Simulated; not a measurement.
ZnCl₂ (started from an entry of an open crystallographic database), relaxed with r2SCAN+rVV10, was run in a plane-wave code under altered settings. All numbers are computed, without spin polarisation but where a row says otherwise.

```
CELL_PARAMETERS angstrom
1.76727 1.02033 5.80912
-1.76727 1.02033 5.80912
0.00000 -2.04067 5.80912
ATOMIC_POSITIONS crystal
Zn 0.00000 0.00000 0.00000
Cl 0.25512 0.25512 0.25512
Cl 0.74488 0.74488 0.74488
```

The base run's other keys:
```yaml
kpoints:
  mp_grid: { grid: [4, 4, 4] }
hamiltonian:
  xc: hse06
scf:
  occupations: { method: fixed }
  n_extra_bands: 4
```

It takes 14 iterations with 1219 plane waves at 420 eV and 13 k points, and leaves a mean stress of +1.88 GPa. The gap over this mesh is 5.878 eV.

Outcomes, with energy and stress as changes against the base:
```
                                    setting    outcome  ΔF (meV/atom)  Δ mean stress (GPa)  gap on the mesh (eV)  iterations
  PBE hybrid, exx coeff 0.35, omega 0.1 1/Å  converged              –                 -0.6                 7.017          16
PBE hybrid, exx coeff 0.4, omega 0.2078 1/Å  converged              –                 -0.6                 6.838          19
   PBE hybrid, exx coeff 0.4, omega 0.1 1/Å  converged              –                 -0.8                 7.412          16
   PBE hybrid, exx coeff 0.1, omega 0.3 1/Å  converged              –                 +0.8                 4.841          13
                  scf.occupations: cold 0.2  converged            0.0                  0.0                 5.878          14
              scf.occupations: gaussian 0.5  converged            0.0                  0.0                 5.878          14
```
A dash marks a value that wasn't obtained or can't be compared. Stress is positive in compression.

- PBE hybrid, exx coeff 0.35, omega 0.1 1/Å. That is 35 % exact exchange, screened with ω = 0.1 1/Å, against HSE06's 25 % screened at 0.208 1/Å. The mean stress moves by -0.6 GPa and the gap on the mesh by +1.139 eV (to 7.017). Totals of different functionals aren't comparable. The program warns that on this mesh the truncation of the exchange isn't bounded, so part of the change can be an error of the mesh.
- PBE hybrid, exx coeff 0.4, omega 0.2078 1/Å. That is 40 % exact exchange, screened with ω = 0.2078 1/Å, against HSE06's 25 % screened at 0.208 1/Å. The mean stress moves by -0.6 GPa and the gap on the mesh by +0.960 eV (to 6.838). Totals of different functionals aren't comparable.
- PBE hybrid, exx coeff 0.4, omega 0.1 1/Å. That is 40 % exact exchange, screened with ω = 0.1 1/Å, against HSE06's 25 % screened at 0.208 1/Å. The mean stress moves by -0.8 GPa and the gap on the mesh by +1.534 eV (to 7.412). Totals of different functionals aren't comparable. The program warns that on this mesh the truncation of the exchange isn't bounded, so part of the change can be an error of the mesh.
- PBE hybrid, exx coeff 0.1, omega 0.3 1/Å. That is 10 % exact exchange, screened with ω = 0.3 1/Å, against HSE06's 25 % screened at 0.208 1/Å. The mean stress moves by +0.8 GPa and the gap on the mesh by -1.037 eV (to 4.841). Totals of different functionals aren't comparable.

Within 1 meV an atom, 0.1 GPa and 0.005 eV of the base stay: scf.occupations: cold 0.2; scf.occupations: gaussian 0.5.

The program warns that its thresholds are loose for a hybrid's stress.

The meshes of the hybrids are coarse, so their gaps aren't converged to the digits shown.

Cost: 7 timed runs behind this (inputs of 3 atoms) needed 8 to 13 s of wall time each (median 8.8 s), on 4 threads (processor not recorded). Of these: HSE06 single point, 8.3 s. Launch command: `dft run input.yaml --threads 4 --pin off --max-ram 3686MiB --backend cpu --events-out ev --progress --plain --runs-dir out`. The program was a development build.
